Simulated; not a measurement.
## ZrS: what symmetry allows forces and stress to be

```
Zr S
1.0
     3.55280    0.07100    0.00802
     0.07100    3.55280   -0.00802
     0.01426   -0.01426    6.27164
Zr S
2 2
Direct
  0.97194 0.52806 0.19087
  0.47218 0.02782 0.80065
  0.02518 0.47482 0.70291
  0.53069 0.96931 0.30557
```

The calculation used an electronic-structure code, DFT PBE, scalar-relativistic, plane waves, PAW.

Cutoff 420 eV; k points 10×10×6 on the computed 4-atom cell (Γ-centred); Gaussian smearing, width 0.10 eV; no spin polarisation.

This distorted cell has space group Cm, with 2 operations.

Problem. Without a calculation: in which directions can each atom feel a force?

Solution. A force must be left unchanged by every operation that keeps its atom in place, so it lies in the space that those operations leave fixed. Atoms that the group maps onto each other feel forces of one size.
| atom | site symmetry | operations at the site | equivalent to atom | allowed force (Cartesian) |
| --- | --- | --- | --- | --- |
| Zr1 | m | 2 | 1 | in the plane normal to (0.71, 0.71, 0.00) |
| Zr2 | m | 2 | 2 | in the plane normal to (0.71, 0.71, 0.00) |
| S3 | m | 2 | 3 | in the plane normal to (0.71, 0.71, 0.00) |
| S4 | m | 2 | 4 | in the plane normal to (0.71, 0.71, 0.00) |

That leaves 8 independent force components of 12, tied by 2 conditions that the forces sum to zero, so 6 remain. A relaxation in this cell that keeps the symmetry moves the atoms in these directions alone.

Problem. And the stress tensor?

Solution. It must be invariant under the point group, which leaves 4 independent components: xx = yy. Further linear relations between components hold in this frame.

Problem. Do the computed values obey this?

Solution. Yes. Forces (eV/Å):
```
Zr1  2.403 -2.403 -1.439
Zr2  2.308 -2.308  1.262
S3  -2.261  2.261 -0.786
S4  -2.450  2.450  0.963
```

Stress (GPa, compression positive, xx yy zz yz xz xy): 4.59 4.59 -6.38 0.60 -0.60 -13.17. The program imposes the same operations on density, forces and stress, so this confirms the analysis and is no independent test of the calculation.

The PBE single point behind this (4 atoms in its input) took 16 s of wall time on one thread (processor not recorded). The program was a development build.
